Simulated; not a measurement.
## Bi2TeSe2 (Skippenite): single point with PBE

The system is Bi2TeSe2 (Skippenite).

```
Bi Te Se
1.0
     2.09150    1.20753    9.71233
    -2.09150    1.20753    9.71233
     0.00000   -2.41506    9.71233
Bi Te Se
2 1 2
Direct
  0.60885 0.58687 0.61033
  0.39785 0.39883 0.39686
  0.00654 0.99197 0.00597
  0.79239 0.78605 0.78271
  0.23706 0.21077 0.19143
```

The cell isn't the ideal one: atoms moved at random, drawn with an rms of 0.05 Å.

```
Program             : unnamed code
Task                : single point
Functional          : PBE
Potentials or basis : built-in PAW
Cutoff              : 420 eV (not typed: the program's choice for these potentials)
k mesh              : 7 × 7 × 7
Occupations         : fermi-dirac, width 0.05 eV
Spin                : no spin polarisation
```

* Pressure: 5.5 GPa
* Largest force: 1.887 eV/Å
* Band gap on the k mesh: 0.54 eV, direct

Forces on the atoms (eV/Å):
```
Bi  -0.027  0.226 -1.475
Bi   0.096 -0.094  1.882
Te  -0.040  0.196 -0.396
Se   0.009  0.008 -0.233
Se  -0.037 -0.335  0.221
```

Stress tensor (GPa, compression positive):
```
 5.01 -0.26  0.39
-0.26  5.36  0.55
 0.39  0.55  5.99
```

Levels at points of the mesh, in eV from the valence-band top:
```csv
k point,band 35,band 36,band 37,band 38,band 39,band 40,band 41,band 42,band 43,band 44
"(0.00, 0.00, 0.00)",-1.59,-1.45,-0.98,-0.91,0.00,0.54,1.01,1.18,2.27,2.71
```

Wall time 64 s on 2 threads of Arm Neoverse V1, with other jobs on the host, peak memory 0.99 GiB.

Caveat: odd divisions of the mesh miss points on the zone boundary, where band edges often lie, so the gap on the mesh can be too wide; spin-orbit coupling is left out, which as a rule narrows the gap of such compounds by several tenths of an eV. A k mesh can miss the band edges.
